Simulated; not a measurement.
Runs of the program on FeO2. It takes space group R-3m (No. 166, trigonal). The conventional cell has a = 2.992 Å, b = 2.992 Å, c = 14.763 Å, α = 90.00°, β = 90.00°, γ = 120.00°. Fe (site symmetry -3m) is surrounded by 6 O at 1.98 Å. Around O (site symmetry 3m) lie 3 Fe at 1.98 Å. The cell comes from a database or a generator and needn't be the stable form of this composition.

```csv
level,cell,cutoff (eV),pressure (GPa),moment (μB),largest force (eV/Å)
PBEsol,strain_shear_xy = 0,388,-24.6,2.00,1.63
r2SCAN,as given,388,(a),4.00,-
PBEsol,as given,388,-24.6,2.00,1.63
LDA,as given,387,-29.5,2.00,2.01
```

Alike in all rows: task band structure; potentials or basis all-electron LAPW, scalar-relativistic; spin collinear, ferromagnetic start; k mesh 10 × 10 × 10; smearing fermi-dirac 0.05 eV; basis error allowed 0.002 eV/atom.

Estimate the missing entries.

(a) -10.5.

Caveats: a cell with one magnetic atom can't hold antiferromagnetic order, which such compounds often take; forces of over 1 eV/Å show positions far from the minimum, so gaps and moduli don't describe the material at rest (some runs); the pressure on the cell as given is tens of GPa (some runs).

Wall times with 3 atoms in the input: LDA band structure, 30 s; PBEsol band structure (2 runs), 34 to 35 s each; r2SCAN band structure, 38 s. They ran on 4 threads of Arm Neoverse V1. Each time covers all that its run computed. The hosts were shared, so the times are rough. The program was a development build.
